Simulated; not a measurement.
TaV$_{2}$: relaxation

input.yaml:

```yaml
crystal:
  lattice:
    - [0.0, 3.621191, 3.621191]
    - [3.621191, 0.0, 3.621191]
    - [3.621191, 3.621191, 0.0]
  atoms:
    - { symbol: Ta, position: [0.0, 0.0, 0.0] }
    - { symbol: Ta, position: [0.25, 0.25, 0.25] }
    - { symbol: V, position: [0.625, 0.625, 0.625] }
    - { symbol: V, position: [0.125, 0.625, 0.625] }
    - { symbol: V, position: [0.625, 0.625, 0.125] }
    - { symbol: V, position: [0.625, 0.125, 0.625] }
  symmetry: { tolerance: 0.0003 }
kpoints:
  mp_grid: { grid: [8, 8, 8], shift: [0, 0, 0] }
magnetization:
  spin_polarized: false
scf:
  occupations: { method: fermi_dirac }
  lower_state_search: "off"
hamiltonian:
  pseudopotentials: { kind: paw }
  xc: pbe
basis:
  ecutwfc: 420
  fft_grid_basis: typed
relax:
  max_steps: 80
  cell: { p_target: 0.0 }
  f_tol: 0.03
output:
  forces: true
  stress: true
  eigenvalues: true
  bader: true
  populations: true
  elf: true
  write_potential: true
  volumetric_format: npy
  dos:
    e_range: [-12, 8]
    de: 0.05
    projected: { site_lists: { Ta: [Ta], V: [V] } }
  write_density: true
checkpoint:
  read: saved_state
```

Launch command:

```bash
dft run input.yaml --threads 2 --pin off --max-ram 3584MiB --backend cpu --events-out ev --progress --plain --runs-dir out
```

Origin of the cell: a database entry, scaled a little.

The smearing width isn't typed, so it takes its default of 0.1 eV.

The saved state is a converged single point of the same cell.

Steps («new basis» is an SCF on plane waves selected anew at the same cell):

```json
{"step": "1", "ΔF (meV/atom)": "0.0", "max force component (eV/Å)": "0.000", "P (GPa)": "-7.91", "volume (Å³)": "94.97", "SCF iterations": "6", "step was": "accepted"}
{"step": "2", "ΔF (meV/atom)": "-6.3", "max force component (eV/Å)": "0.000", "P (GPa)": "7.40", "volume (Å³)": "87.69", "SCF iterations": "6", "step was": "accepted"}
{"step": "3", "ΔF (meV/atom)": "-17.8", "max force component (eV/Å)": "0.000", "P (GPa)": "-0.45", "volume (Å³)": "91.06", "SCF iterations": "6", "step was": "accepted"}
{"step": "4", "ΔF (meV/atom)": "-17.9", "max force component (eV/Å)": "0.000", "P (GPa)": "-0.02", "volume (Å³)": "90.86", "SCF iterations": "6", "step was": "accepted"}
{"step": "5", "ΔF (meV/atom)": "-17.6", "max force component (eV/Å)": "0.000", "P (GPa)": "-0.02", "volume (Å³)": "90.86", "SCF iterations": "6", "step was": "new basis"}
```

Step 1, with forces in eV/Å:

```xyz
6
Lattice="0.000 3.621 3.621 3.621 0.000 3.621 3.621 3.621 0.000" Properties=species:S:1:pos:R:3:forces:R:3 pbc="T T T" step=1
Ta    0.000    0.000    0.000    0.000    0.000    0.000
Ta    1.811    1.811    1.811    0.000    0.000    0.000
V     4.526    4.526    4.526    0.000    0.000    0.000
V     4.526    2.716    2.716    0.000    0.000    0.000
V     2.716    2.716    4.526    0.000    0.000    0.000
V     2.716    4.526    2.716    0.000    0.000    0.000
```

Step 2, with forces in eV/Å:

```xyz
6
Lattice="0.000 3.526 3.526 3.526 0.000 3.526 3.526 3.526 0.000" Properties=species:S:1:pos:R:3:forces:R:3 pbc="T T T" step=2
Ta    0.000    0.000    0.000    0.000    0.000    0.000
Ta    1.763    1.763    1.763    0.000    0.000    0.000
V     4.408    4.408    4.408    0.000    0.000    0.000
V     4.408    2.645    2.645    0.000    0.000    0.000
V     2.645    2.645    4.408    0.000    0.000    0.000
V     2.645    4.408    2.645    0.000    0.000    0.000
```

Step 3, with forces in eV/Å:

```xyz
6
Lattice="0.000 3.571 3.571 3.571 0.000 3.571 3.571 3.571 0.000" Properties=species:S:1:pos:R:3:forces:R:3 pbc="T T T" step=3
Ta    0.000    0.000    0.000    0.000    0.000    0.000
Ta    1.785    1.785    1.785    0.000    0.000    0.000
V     4.464    4.464    4.464    0.000    0.000    0.000
V     4.464    2.678    2.678    0.000    0.000    0.000
V     2.678    2.678    4.464    0.000    0.000    0.000
V     2.678    4.464    2.678    0.000    0.000    0.000
```

Step 5, with forces in eV/Å:

```xyz
6
Lattice="0.000 3.568 3.568 3.568 0.000 3.568 3.568 3.568 0.000" Properties=species:S:1:pos:R:3:forces:R:3 pbc="T T T" step=5
Ta    0.000    0.000    0.000    0.000    0.000    0.000
Ta    1.784    1.784    1.784    0.000    0.000    0.000
V     4.460    4.460    4.460    0.000    0.000    0.000
V     4.460    2.676    2.676    0.000    0.000    0.000
V     2.676    2.676    4.460    0.000    0.000    0.000
V     2.676    4.460    2.676    0.000    0.000    0.000
```

```yaml
Free_energy_lowered_by: 17.6 meV/atom
Volume_change: -4.32 %
Final_pressure: -0.02 GPa
Relaxation_steps_listed: 5
```

Caveats: no spin polarisation, so a magnetic state may lie lower; no spin-orbit coupling, though heavy elements are present; the relaxation held the start's symmetry, so the end may be a saddle point.

It ran for 39 s on 2 threads of Arm Neoverse V1, with other jobs on the host, peak memory 0.46 GiB, from a saved density.
